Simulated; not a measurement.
**Gradients around a point defect in Li2S with Cl replacing S**

Defect: Cl replacing S, cell charge +1, 24 atoms; a supercell of Li2S (antifluorite type, Fm-3m) built from a Materials Project structure (computed, not necessarily an observed phase), with all atoms left at the host's positions.

```cif
data_Li16S7Cl
_symmetry_space_group_name_H-M 'Fm-3m'
_symmetry_Int_Tables_number 225
_cell_length_a 11.3407
_cell_length_b 11.3407
_cell_length_c 11.3407
_cell_angle_alpha 90.000
_cell_angle_beta 90.000
_cell_angle_gamma 90.000
loop_
_atom_site_label
_atom_site_type_symbol
_atom_site_symmetry_multiplicity
_atom_site_Wyckoff_symbol
_atom_site_fract_x
_atom_site_fract_y
_atom_site_fract_z
Li1 Li 32 f 0.3750 0.3750 0.3750
Li4 Li 32 f 0.8750 0.6250 0.6250
Cl Cl 4 a 0.0000 0.0000 0.0000
S18 S 24 d 0.2500 0.2500 0.0000
S24 S 4 b 0.5000 0.5000 0.5000
```

One atom of each set is listed; the run and its k-mesh use a cell of 24 atoms with edges of 8.02, 8.02, 8.02 Å.

The numbers come from a DFT calculation (PBE, plane waves and PAW, scalar-relativistic, 420 eV cutoff, Γ-centred 3×3×3 k-points, Fermi–Dirac smearing 0.01 eV, cell charge +1).

V_zz is the principal component of the electric field gradient with the largest magnitude, η = (V_xx − V_yy)/V_zz and C_Q = eQV_zz/h.

Moments used: Q(35Cl) = -81.12 mb; Q(7Li) = -40.10 mb; Q(33S) = -69.40 mb.

Problem. List the sites by distance from the defect with their parameters.

Solution. The run is not spin-polarised.

| site | atoms alike | distance (Å) | V_zz (10²¹ V/m²) | η | C_Q (MHz) |
| --- | --- | --- | --- | --- | --- |
| Cl | 1 | 0.00 | 0.00 | – | 0 |
| Li4 | 8 | 2.46 | 0.16 | 0.00 | -0.154 |
| S18 | 6 | 4.01 | 2.40 | 0.06 | -4.03 |
| Li1 | 8 | 4.70 | -0.019 | 0.00 | 0.019 |
| S24 | 1 | 5.67 | 0.00 | – | 0 |

In the pure host every site is cubic and has no gradient, so all of these come from the defect and its images; values under about 0.05 can also be numerical noise.

The impurity has 8 Li at 2.46 Å.

The defect repeats with the cell of 24 atoms, so it feels its images. S18, Li1 and S24 lie about as near to a second image as to the first, so V_zz and η there (zeros too) aren't those beside a lone defect. A uniform background compensates the cell's charge. The neighbours have not yet relaxed around the defect (largest force 0.71 eV/Å), and relaxing can change the values around it severalfold.

Timing: the run behind this (24 atoms in its input) took 14 s of wall time on one thread of Arm Neoverse V1. The command was `dft run input.yaml --threads 1 --pin off --max-ram 2560MiB --backend cpu --events-out ev --progress --plain --runs-dir out`. The machine was shared with other jobs. The program was a development build.
